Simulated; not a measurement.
A plane-wave DFT run (scalar-relativistic PAW potentials unless the input names others): input and command.

```yaml
crystal:
  lattice:
    - [2.9432626803, 0.0, 0.0]
    - [0.0, 2.9432626803, 0.0]
    - [0.0, 0.0, 3.09578612]
  atoms:
    - { symbol: Zn, position: [0.5, 0.5, 0.5] }
    - { symbol: Pd, position: [0.0, 0.0, 0.0] }
basis:
  ecutwfc: "120 eV"
kpoints:
  mp_grid: { grid: [14, 14, 12] }
hamiltonian:
  xc: pbesol
scf:
  occupations: { method: gaussian, width: 0.1 }
  max_iter: 50
output:
  forces: true
  eigenvalues: true
  stress: true
```

```bash
dft run input.yaml --threads 1 --pin off --max-ram 1331MiB --backend cpu --events-out ev --progress --plain --runs-dir out
```

Abridged log:
```
Pseudopotentials: kind: paw
Pseudopotential: Zn, paw, valence charge 12, recommended cutoff 420 eV (normal)
Pseudopotential: Pd, paw, valence charge 18, recommended cutoff 420 eV (normal)
Functional definition: PBEsol
Crystal: 2 atoms, lattice volume = 26.818 Å³
Basis set: ecut = 120 eV, 81 PW (Γ), exchange–correlation on 24×24×24 points (8 copies of the dense FFT grid, shifted against one another)
Bands: 19, of which v1, the nominal top of the filled ones, is band 15 counted from 1 (14 counted from 0)
Symmetry: 16 space group operations
Space group: P4/mmm (ITA 123), of the structure as read, at distance tolerance 3.0e-5 Å
k-points: 252 of 2352
Initial density: superposition of atomic densities (neutral atoms: chi_scale 0, normalization atom), corrected by the library's trained network
Initial wavefunctions: pseudopotential atomic-orbital guess
Functional: x = pbesol(κ = 0.804, μ = 0.12345679), c = pbesol(β = 0.046)
SCF iter   1: F=—  HF=-10046.273319 eV  |F-HF|=—  |Δ(HF+E_count)|=         —  Δρ=8.74e-1  dr2=1.49e2  ethr=1.77e-3  ⟨swp⟩=3.1  Hψ=17078  notcnv=0
SCF iter   2: F=—  HF=-9984.275865 eV  |F-HF|=—  |Δ(HF+E_count)|=    6.20e1  Δρ=4.51e-1  dr2=4.76e1  ethr=1.77e-3  ⟨swp⟩=3.9  Hψ=15676  notcnv=0  defer=2
SCF iter   3: F=—  HF=-9957.827589 eV  |F-HF|=—  |Δ(HF+E_count)|=    2.64e1  Δρ=9.20e-2  dr2=1.69e0  ethr=1.77e-3  ⟨swp⟩=3.3  Hψ=14490  notcnv=0  defer=29
SCF iter   4: F=—  HF=-9958.306654 eV  |F-HF|=—  |Δ(HF+E_count)|=   4.79e-1  Δρ=9.45e-2  dr2=2.95e0  ethr=1.77e-3  ⟨swp⟩=2.1  Hψ=10566  notcnv=0  defer=31
SCF iter   5: F=—  HF=-9957.602473 eV  |F-HF|=—  |Δ(HF+E_count)|=   7.04e-1  Δρ=5.27e-2  dr2=7.59e-1  ethr=1.77e-3  ⟨swp⟩=2.1  Hψ=8044  notcnv=0  defer=23
SCF iter   6: F=—  HF=-9957.386541 eV  |F-HF|=—  |Δ(HF+E_count)|=   2.16e-1  Δρ=2.02e-2  dr2=1.12e-1  ethr=1.77e-3  ⟨swp⟩=2.2  Hψ=6899  notcnv=0  defer=23
SCF iter   7: F=—  HF=-9957.350758 eV  |F-HF|=—  |Δ(HF+E_count)|=   3.58e-2  Δρ=3.24e-3  dr2=2.98e-3  ethr=3.72e-4  ⟨swp⟩=2.0  Hψ=7072  notcnv=0  defer=22
SCF iter   8: F=—  HF=-9957.349855 eV  |F-HF|=—  |Δ(HF+E_count)|=   9.04e-4  Δρ=5.09e-4  dr2=7.81e-5  ethr=9.93e-6  ⟨swp⟩=2.0  Hψ=6917  notcnv=0  defer=22
SCF iter   9: F=—  HF=-9957.351446 eV  |F-HF|=—  |Δ(HF+E_count)|=   1.59e-3  Δρ=8.62e-5  dr2=9.73e-7  ethr=2.60e-7  ⟨swp⟩=2.0  Hψ=7460  notcnv=0  defer=22
SCF iter  10: F=-9957.351447 eV  HF=-9957.351447 eV  |F-HF|=1.86e-8  |Δ(HF+E_count)|=   5.77e-7  Δρ=1.64e-5  dr2=4.64e-8  ethr=3.33e-10  ⟨swp⟩=4.9  Hψ=19287  notcnv=0
SCF 1 converged in 10 iterations: F = -9957.351447 eV  dr2 = 4.64e-8
SCF converged after 10 iterations
Free energy (F): -9957.351447 eV
Harris-Foulkes:  -9957.351447 eV  (|F-HF|=1.86e-8)
Internal energy: -9957.348942 eV  (E = F + TS)
E sigma→0 (E₀):  -9957.350194 eV
Entropy (-TS):   -0.002504 eV (-1.252 meV/atom)
Fermi energy:    19.240025 eV
--- Forces (eV/Å), atoms counted from 1 ---
  atom   1  Zn     0.00000000     0.00000000     0.00000000
  atom   2  Pd     0.00000000     0.00000000     0.00000000
--- Stress (GPa, compression-positive) ---
      -12.730491       0.000000       0.000000
        0.000000     -12.730491       0.000000
        0.000000       0.000000     -17.514379
  P = ⅓ Tr σ = -14.3251 GPa (-143.251 kbar)
```

**Question.** What is wrong with this input?

**Answer.** The fault is a cutoff far too low (basis.ecutwfc: 420 → "120 eV", the first being the value of the sound run). Setting it back cures it. The log, from which this was withheld above, says: «Warning: basis.ecutwfc = 120 eV is below the records' recommended 420 eV, and the density's cutoff is lower with it unless basis.ecutrho_ratio is high enough to keep the records' density cutoff: compare with a run at a higher cutoff» The run converged all the same, with an energy at zero smearing 115.7 eV/atom above the reference's, pressure -14.33 GPa, largest force 0.000 eV/Å, no gap on the mesh, so convergence alone doesn't show that an input is right. A reference run from the same start on usual settings converged with pressure 3.78 GPa, largest force 0.000 eV/Å, no gap on the mesh.

Of two timed runs behind this (inputs of 2 atoms), the shorter took 7.5 s of wall time and the longer 17 s, on one thread (processor not recorded). For example: PBEsol single point, 17 s. The program was a development build.
